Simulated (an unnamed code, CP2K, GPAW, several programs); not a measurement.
# What each method gives for AlBO3 (R-3c)

A 10-atom cell of AlBO3 started from a crystallographic database, relaxed with r2SCAN in the unnamed code, was computed with several methods. It is trigonal, R-3c (No. 167); a = 4.465 Å, c = 13.752 Å in the conventional setting, 7.91 Å³ an atom. Al has 6 O at 1.92 Å; B has 3 O at 1.38 Å; O has 1 B at 1.38 Å and 2 Al at 1.92 Å. Calculated for a static, non-magnetic cell.

```cif
data_structure
_symmetry_space_group_name_H-M 'P 1'
_symmetry_Int_Tables_number 1
_cell_length_a 5.2590
_cell_length_b 5.2590
_cell_length_c 5.2590
_cell_angle_alpha 50.235
_cell_angle_beta 50.235
_cell_angle_gamma 50.235
_cell_volume 79.13
loop_
_atom_site_label
_atom_site_type_symbol
_atom_site_fract_x
_atom_site_fract_y
_atom_site_fract_z
_atom_site_occupancy
Al1 Al 0.00000 0.00000 0.00000 1
Al2 Al 0.50000 0.50000 0.50000 1
B1 B 0.25000 0.25000 0.25000 1
B2 B 0.75000 0.75000 0.75000 1
O1 O 0.94148 0.55852 0.25000 1
O2 O 0.25000 0.94148 0.55852 1
O3 O 0.55852 0.25000 0.94148 1
O4 O 0.05852 0.44148 0.75000 1
O5 O 0.75000 0.05852 0.44148 1
O6 O 0.44148 0.75000 0.05852 1
```

Gaps and times are for a single point on this cell; volume and bulk modulus come from each method's own relaxation or energy curve at fixed shape, which is too stiff where a cell has free coordinates or axes. Times are rough, from shared hosts (AMD EPYC 7R43 64-Core Processor), and each method has its own mesh and cell size. A double dagger marks a value from a curve with shape and coordinates held. Gaps from k meshes are read at a limited set of points (mesh, symmetry points, PBE's band edges), so each method's own least gap may be somewhat smaller. Minimal bases can be far off for gaps. GLLB-SC's gap includes the derivative discontinuity. d marks a direct gap, i an indirect one (no mark: not told apart), a dash a value that wasn't computed or didn't pass its checks.

```csv
method,kind,gap (eV),own volume (Å³/atom),bulk modulus (GPa),atoms computed,processor time
"light PBE (260 eV, its own mesh)",light plane-wave,5.91 i,–,–,10,2.5 s
PBE,semilocal,5.95 i,8.16,245‡,10,13 s
r2SCAN,semilocal,6.85 i,7.91,270‡,10,33 s
PBE/SZV (CP2K),small basis,5.93 i,–,–,10,–
GLLB-SC (GPAW),model potential,9.98,–,–,10,–
PBE/DZVP (CP2K),small basis,5.94 i,8.17‡,241‡,10,–
```

Against r2SCAN (6.85 eV) the nearest gap at the points sampled is that of PBE (-0.90 eV) and the farthest that of GLLB-SC (GPAW) (+3.12 eV). r2SCAN is only a yardstick of convenience: semilocal gaps usually lie below measured ones, which GLLB-SC and hybrids aim to mend.

Volumes against r2SCAN's: PBE +3.1 %.
